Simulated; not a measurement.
Notes on Sr3P2O8

```
P Sr O
1.0
     2.72218    1.57165    6.66138
    -2.72218    1.57165    6.66138
     0.00000   -3.14330    6.66138
P Sr O
2 3 8
Direct
  0.40650 0.40650 0.40650
  0.59350 0.59350 0.59350
  0.00000 0.00000 0.00000
  0.20653 0.20653 0.20653
  0.79347 0.79347 0.79347
  0.32960 0.32960 0.32960
  0.67040 0.67040 0.67040
  0.27660 0.74550 0.27660
  0.27660 0.27660 0.74550
  0.74550 0.27660 0.27660
  0.72340 0.25450 0.72340
  0.25450 0.72340 0.72340
  0.72340 0.72340 0.25450
```

Single point with r2SCAN, collinear spin. Cutoff 500 eV, PAW datasets, 4×4×4 Γ-centred k mesh, fermi-dirac filling (width 0.1 eV).

The state carries no moments; the state need not be the lowest.

**Formation energy.** -3.16 eV an atom against the elements' usual phases (free molecules for gases, crystals otherwise, with no correction for O₂ or N₂), so it is bound against them; other compounds may still compete. Relaxing would lower it.
**Electronic structure.** The gap is 6.24 eV, indirect or between spins (the least direct gap found is 6.43 eV).
**Forces.** The largest is on O13 (and as large on other atoms): 0.61 eV/Å, components (0.00, -0.59, 0.15). It makes 6° with the line to a nearest neighbour, P2 at 1.57 Å, pointing towards it.
**Charges.** Bader charges in e: Sr +1.68, P +3.83, O -1.59. In the mean P gives up most and O takes most.

Origin: a database entry at a rescaled volume. Caveats: the input typed no starting moments.

Time and hardware: the run behind this (13 atoms in its input) took 85 s of wall time on 2 threads (processor not recorded). The program was a development build.
